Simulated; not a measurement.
**AlHO2: random displacements**

All numbers below come from an electronic-structure code, DFT PBE+D3(BJ), scalar-relativistic, plane waves, PAW. Cutoff 420 eV, Γ-centred 8×8×6 k-points, Gaussian smearing of 0.05 eV. No spin polarisation. Energies are free energies at this smearing, counted from the undisturbed cell; pressure is positive in compression.

The starting cell (as given, not relaxed at this level, and it needn't be the usual structure):

```
Al H O
1.0
     1.43800   -6.12000    0.00000
     1.43800    6.12000    0.00000
     0.00000    0.00000    3.70900
Al H O
2 2 4
Direct
  0.31660 0.68340 0.25000
  0.68340 0.31660 0.75000
  0.97980 0.02020 0.11960
  0.02020 0.97980 0.61960
  0.70990 0.29010 0.26870
  0.29010 0.70990 0.76870
  0.91820 0.08180 0.26560
  0.08180 0.91820 0.76560
```

After a displacement of all atoms with no net shift, the run gives ΔE = 7.0 meV/atom; stress (xx, yy, zz, yz, xz, xy; compression positive) (3.37, 5.38, 7.16, -2.61, 0.15, 0.31) GPa; gap on the mesh 5.40 eV.

```
atom Fx (eV/Å) Fy Fz
 Al1     -0.440   0.613   0.800
 Al2     -0.146   1.099   1.249
  H3     -0.031   0.352  -0.012
  H4      0.024   1.880  -1.720
  O5     -0.099  -0.310  -0.835
  O6      0.314   0.235  -1.566
  O7      0.171  -1.850  -0.071
  O8      0.207  -2.020   2.156
```

Q: Which displacements (Å, in the unstrained cell) and strain were applied?

A:
```tsv
atom	ux	uy	uz
Al1	0.04	-0.02	0.03
Al2	0.00	-0.05	0.00
H3	0.02	0.02	-0.03
H4	-0.05	-0.02	-0.05
O5	0.01	0.02	0.01
O6	-0.02	-0.02	0.04
O7	0.02	0.08	0.01
O8	-0.03	-0.01	-0.02
```
The cell is not strained.

Run times: of two timed runs behind this (PBE+D3(BJ) single point; inputs of 8 atoms), the shorter took 15 s of wall time and the longer 28 s, on 2 threads (processor not recorded). Launch command: `dft run input.yaml --threads 2 --pin off --max-ram 2560MiB --backend cpu --events-out ev --progress --plain --runs-dir out`. The program was a development build.
